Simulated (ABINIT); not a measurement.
Here is an ABINIT 10.8.3 (patched build) calculation.

run.abi

```
# Pseudopotentials
pp_dirpath "./"
pseudos "Y.upf, N.upf"

# Structure
acell 6.5168334932 6.5168334932 6.5168334932
rprim
     0.0000000000     0.7071067812     0.7071067812
     0.7071067812     0.0000000000     0.7071067812
     0.7071067812     0.7071067812     0.0000000000
ntypat 2
znucl 39 7
natom 2
typat 1 2
xred
     0.0000000000     0.0000000000     0.0000000000
     0.5000000000     0.5000000000     0.5000000000

# Plane-wave basis
ecut 979.609905 eV

# k points
kptopt 1
ngkpt 7 7 7
nshiftk 1
shiftk 0.0 0.0 0.0

# Exchange and correlation
ixc -116133

# Bands and occupations
nband 12
occopt 3
tsmear 0.00183747

# SCF cycle
nstep 100
tolvrs 1.0e-10

# Output
iomode 3
prtwf 0
prteig 0
prtebands 0
enunit 2
prtden 1
prtvha 1
prtvclmb 1
prtpot 1
prtelf 1
```

Potentials or basis: PseudoDojo NC SR PBEsol v0.4.1 standard.

Run with:

```console
$ abinit run.abi > log 2>&1
```

Predict the band gap on the k mesh.

0.19 eV, indirect (least direct gap 0.61 eV).

What does it give for the pressure?

-2.4 GPa.

Caveat: the cutoff is short for stress, so the pressure is rough; an odd mesh through Γ misses points on the zone boundary, where band edges often lie.

The PBEsol single point behind this (2 atoms in its input) took 15 s of wall time on one thread of Arm Neoverse V2. The host was shared, so the time is rough.
